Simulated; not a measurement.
A plane-wave DFT run (scalar-relativistic PAW potentials unless the input names others): input and command.

```yaml
crystal:
  lattice:
    - [-1.9342985994, 1.9342985994, 3.2021112425]
    - [1.9342985994, -1.9342985994, 3.2021112425]
    - [1.9342985994, 1.9342985994, -3.2021112425]
  atoms:
    - { symbol: Ca, position: [0.0, 0.0, 0.0] }
    - { symbol: C, position: [0.59789272, 0.59789272, 0.0] }
    - { symbol: C, position: [0.40210728, 0.40210728, 0.0] }
basis:
  ecutwfc: 420
kpoints:
  mp_grid: { grid: [10, 10, 10] }
hamiltonian:
  xc: pbe
scf:
  occupations: { method: methfessel_paxton, width: 1.0 }
  max_iter: 100
output:
  forces: true
  eigenvalues: true
  stress: true
relax:
  adjacent_minimum: "off"
  f_tol: 0.005
  max_steps: 80
  cell: { stress_tol: 0.05 }
```

```bash
dft run input.yaml --threads 2 --pin off --max-ram 5120MiB --backend cpu --events-out ev --progress --plain --runs-dir out
```

Abridged log:
```
Basis set: ecut = 420 eV, 943 PW (Γ), exchange–correlation on 60×60×60 points (8 copies of the dense FFT grid, shifted against one another)
Bands: 14, of which v1, the nominal top of the filled ones, is band 9 counted from 1 (8 counted from 0)
Symmetry: 16 space group operations
k-points: 102 of 1000
SCF iter   1: F=—  HF=-2318.651483 eV  |F-HF|=—  |Δ(HF+E_count)|=         —  Δρ=1.65e-3  dr2=1.54e-3  ethr=1.77e-3  ⟨swp⟩=5.3  Hψ=8438  notcnv=0
SCF iter   2: F=—  HF=-2318.652975 eV  |F-HF|=—  |Δ(HF+E_count)|=   1.49e-3  S|Δr|=    0.00e0  Δρ=8.89e-4  dr2=3.80e-4  ethr=8.56e-6  ⟨swp⟩=2.7  Hψ=3160  notcnv=0
SCF iter   3: F=—  HF=-2318.653572 eV  |F-HF|=—  |Δ(HF+E_count)|=   5.97e-4  S|Δr|=    0.00e0  Δρ=2.91e-4  dr2=2.28e-5  ethr=2.11e-6  ⟨swp⟩=2.0  Hψ=1839  notcnv=0
SCF iter   4: F=—  HF=-2318.653754 eV  |F-HF|=—  |Δ(HF+E_count)|=   1.82e-4  S|Δr|=    0.00e0  Δρ=1.31e-4  dr2=5.40e-6  ethr=1.27e-7  ⟨swp⟩=2.0  Hψ=1885  notcnv=0
SCF iter   5: F=—  HF=-2318.653789 eV  |F-HF|=—  |Δ(HF+E_count)|=   3.54e-5  S|Δr|=    0.00e0  Δρ=3.53e-5  dr2=6.60e-7  ethr=3.00e-8  ⟨swp⟩=2.0  Hψ=1837  notcnv=0
SCF iter   6: F=-2318.653791 eV  HF=-2318.653791 eV  |F-HF|=1.13e-8  |Δ(HF+E_count)|=   1.55e-6  S|Δr|=    0.00e0  Δρ=7.32e-6  dr2=4.06e-8  ethr=5.56e-10  ⟨swp⟩=6.0  Hψ=7488  notcnv=0
SCF 1 converged in 6 iterations: F = -2318.653791 eV  dr2 = 4.06e-8
relax step   1: F+E_penalty+E_count = -2318.65379054 eV  Δ(F+E_penalty+E_count) = +0.000e0 eV  max|allowed force component| = 3.863e-1 eV/Å  Δτ_max = 0.0000 Å  P = +0.700 GPa  Ω = 47.923 Å³  (6 SCF iters, dr2 threshold 1.00e-7 eV, accepted)
Crystal: 3 atoms, lattice volume = 48.245 Å³
Basis set: ecut = 420 eV, 951 PW (Γ), exchange–correlation on 60×60×60 points (8 copies of the dense FFT grid, shifted against one another)
Initial density: handed on by an earlier stage of this run
Initial wavefunctions: those handed on with the density
SCF iter   1: F=—  HF=-2318.654881 eV  |F-HF|=—  |Δ(HF+E_count)|=         —  Δρ=1.47e-3  dr2=1.19e-3  ethr=6.79e-6  ⟨swp⟩=2.1  Hψ=9390  notcnv=0
SCF iter   2: F=—  HF=-2318.654497 eV  |F-HF|=—  |Δ(HF+E_count)|=   3.85e-4  S|Δr|=    0.00e0  Δρ=3.44e-4  dr2=3.18e-5  ethr=6.60e-6  ⟨swp⟩=2.0  Hψ=1920  notcnv=0
   ...
SCF iter   3: F=-2318.654707 eV  HF=-2318.654707 eV  |F-HF|=6.08e-9  |Δ(HF+E_count)|=   2.26e-7  S|Δr|=    0.00e0  Δρ=1.41e-5  dr2=5.55e-8  ethr=1.39e-9  ⟨swp⟩=5.4  Hψ=6946  notcnv=0
SCF 3 converged in 3 iterations: F = -2318.654707 eV  dr2 = 5.55e-8
relax step   3: F+E_penalty+E_count = -2318.65470714 eV  Δ(F+E_penalty+E_count) = -2.186e-4 eV  max|allowed force component| = 9.185e-3 eV/Å  Δτ_max = 0.0005 Å  P = +0.024 GPa  Ω = 48.126 Å³  energy of the carried Pulay correction = -2.660e-4 eV  (3 SCF iters, dr2 threshold 2.51e-7 eV, accepted)
Crystal: 3 atoms, lattice volume = 48.150 Å³
SCF iter   1: F=—  HF=-2318.654683 eV  |F-HF|=—  |Δ(HF+E_count)|=         —  Δρ=3.01e-5  dr2=3.63e-7  ethr=2.09e-9  ⟨swp⟩=2.0  Hψ=9489  notcnv=0
SCF iter   2: F=—  HF=-2318.654680 eV  |F-HF|=—  |Δ(HF+E_count)|=   2.76e-6  S|Δr|=    0.00e0  Δρ=1.38e-5  dr2=6.40e-8  ethr=2.02e-9  ⟨swp⟩=2.0  Hψ=2276  notcnv=0
SCF iter   3: F=-2318.654680 eV  HF=-2318.654680 eV  |F-HF|=4.14e-11  |Δ(HF+E_count)|=   1.26e-8  S|Δr|=    0.00e0  Δρ=1.53e-6  dr2=6.13e-10  ethr=2.93e-11  ⟨swp⟩=3.0  Hψ=5572  notcnv=0
SCF 4 converged in 3 iterations: F = -2318.654680 eV  dr2 = 6.13e-10
relax step   4: F+E_penalty+E_count = -2318.65467977 eV  Δ(F+E_penalty+E_count) = +2.737e-5 eV  max|allowed force component| = 6.202e-5 eV/Å  Δτ_max = 0.0002 Å  P = +0.002 GPa  Ω = 48.150 Å³  energy of the carried Pulay correction = -2.970e-4 eV  (3 SCF iters, dr2 threshold 5.27e-9 eV, accepted)
Initial wavefunctions: pseudopotential atomic-orbital guess (no wavefunctions were taken with the density)
SCF iter   1: F=—  HF=-2318.654975 eV  |F-HF|=—  |Δ(HF+E_count)|=         —  Δρ=1.85e-5  dr2=3.14e-8  ethr=1.32e-6  ⟨swp⟩=3.0  Hψ=12380  notcnv=0
SCF iter   2: F=—  HF=-2318.654971 eV  |F-HF|=—  |Δ(HF+E_count)|=   3.66e-6  S|Δr|=    0.00e0  Δρ=8.90e-6  dr2=5.45e-9  ethr=1.74e-10  ⟨swp⟩=3.1  Hψ=2808  notcnv=0
SCF iter   3: F=—  HF=-2318.654971 eV  |F-HF|=—  |Δ(HF+E_count)|=   6.29e-8  S|Δr|=    0.00e0  Δρ=3.71e-6  dr2=7.74e-10  ethr=3.03e-11  ⟨swp⟩=2.0  Hψ=1827  notcnv=0
SCF iter   4: F=-2318.654971 eV  HF=-2318.654971 eV  |F-HF|=4.09e-12  |Δ(HF+E_count)|=   1.34e-8  S|Δr|=    0.00e0  Δρ=1.65e-7  dr2=5.78e-12  ethr=1.00e-12  ⟨swp⟩=4.9  Hψ=6752  notcnv=0
SCF 5 converged in 4 iterations: F = -2318.654971 eV  dr2 = 5.78e-12
SCF converged after 4 iterations
Stability not checked: this state was not tested for a lower state beside it, because cold or Methfessel-Paxton smearing, or corrected tetrahedra, fill the levels in a way that the test cannot read (fill_not_monotonic; see scf.lower_state_search)
Free energy (F): -2318.654971 eV
Harris-Foulkes:  -2318.654971 eV  (|F-HF|=4.09e-12)
Internal energy: -2318.779340 eV  (E = F + TS)
E sigma→0 (E₀):  -2318.686063 eV
Entropy (-TS):   0.124369 eV (41.456 meV/atom)
Fermi energy:    5.093296 eV
Step filling:    the computed levels leave a gap of 1.3581 eV = 1.4 smearing widths at the electron count; against every level under it full and every level over it empty, smearing changes F+E_penalty+E_count by +53.501 meV and its σ→0 estimate by +22.409 meV
--- Forces (eV/Å), atoms counted from 1 ---
  atom   1  Ca     0.00000000     0.00000000     0.00000000
  atom   2  C      0.00000000     0.00000000    -0.00020382
  atom   3  C      0.00000000     0.00000000     0.00020382
--- Stress (GPa, compression-positive) ---
        0.012182       0.000000       0.000000
        0.000000       0.012182       0.000000
        0.000000       0.000000       0.005514
  P = ⅓ Tr σ = 0.0100 GPa (0.100 kbar)
--- Relaxed structure (4 steps of the walk, 4 accepted, 1 SCFs on fresh bases) ---
  F+E_penalty+E_count = -2318.65497112 eV   max|allowed force component| = 2.038e-4 eV/Å   (the final SCF, on the basis selected at the relaxed cell)
  cell:  # Å, volume = 48.1496 Å³
    - [-1.93920262, 1.93920262, 3.20100481]
    - [1.93920262, -1.93920262, 3.20100481]
    - [1.93920262, 1.93920262, -3.20100481]
  atoms:
    - { symbol: Ca, position: [0.0, 0.0, 0.0] }
    - { symbol: C, position: [0.59831152, 0.59831152, 0.0] }
    - { symbol: C, position: [0.40168847, 0.40168847, 0.0] }
```

What should be changed?

The fault is a smearing of electronvolts (scf.occupations: {"method": "gaussian", "width": 0.02} → {"method": "methfessel_paxton", "width": 1.0}, the first being the value of the sound run). Setting it back cures it. The run converged all the same, with an energy at zero smearing 7.46 meV/atom above the reference's, a relaxed volume of 16.05 Å³/atom, pressure 0.01 GPa, largest force 0.000 eV/Å, gap on the mesh 1.36 eV, so convergence alone doesn't show that an input is right. A reference run from the same start on usual settings converged, and the end of its own relaxation has a relaxed volume of 16.12 Å³/atom, pressure 0.02 GPa, largest force 0.001 eV/Å, gap on the mesh 1.36 eV.

Time: 9.4 s on 2 threads of Arm Neoverse V1, with other jobs on the host, peak memory 0.36 GiB.